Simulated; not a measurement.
CeAl3Au, 5 atoms in the cell. It takes space group I4mm (No. 107, tetragonal). The conventional cell has a = 4.318 Å, b = 4.318 Å, c = 10.908 Å, α = 90.00°, β = 90.00°, γ = 90.00°. Au (site symmetry 4mm) is surrounded by 5 Al at 2.49 to 2.55 Å. Ce (site symmetry 4mm) has 12 Al at 3.21 to 3.58 Å and 4 Au at 3.40 Å as nearest neighbours. Al (site symmetry 2mm) has 2 Au at 2.55 Å and 2 Al at 2.70 Å as nearest neighbours. Al (site symmetry 4mm) has 1 Au at 2.49 Å and 4 Al at 2.70 Å as nearest neighbours. The cell is a database's computed one.

| Property | Result |
| --- | --- |
| Program | unnamed code |
| Task | single point |
| Functional | PBEsol |
| Potentials or basis | built-in PAW |
| Cutoff | 420 eV (not typed: the program's choice for these potentials) |
| k mesh | 9 × 9 × 9 |
| Occupations | fermi-dirac, width 0.05 eV |
| Spin | collinear spin, ferromagnetic start |
| Starting moments | [0.0, 1.0, 0.0, 0.0, 0.0] μB |

Potentials or basis: built-in PAW.

Command:

```console
$ dft run input.yaml --threads 2 --pin off --max-ram 5632MiB --backend cpu --events-out ev --progress --plain --runs-dir out
```

Hardware: 2 threads of Arm Neoverse V2, on a shared host.

Task: How long does it take, and how much memory?

Result: Run time: 41 s on 2 threads of Arm Neoverse V2 (shared host), peak memory 0.63 GiB. Counts: scf iterations 13, plane waves 1987, k points 75, bands 30.
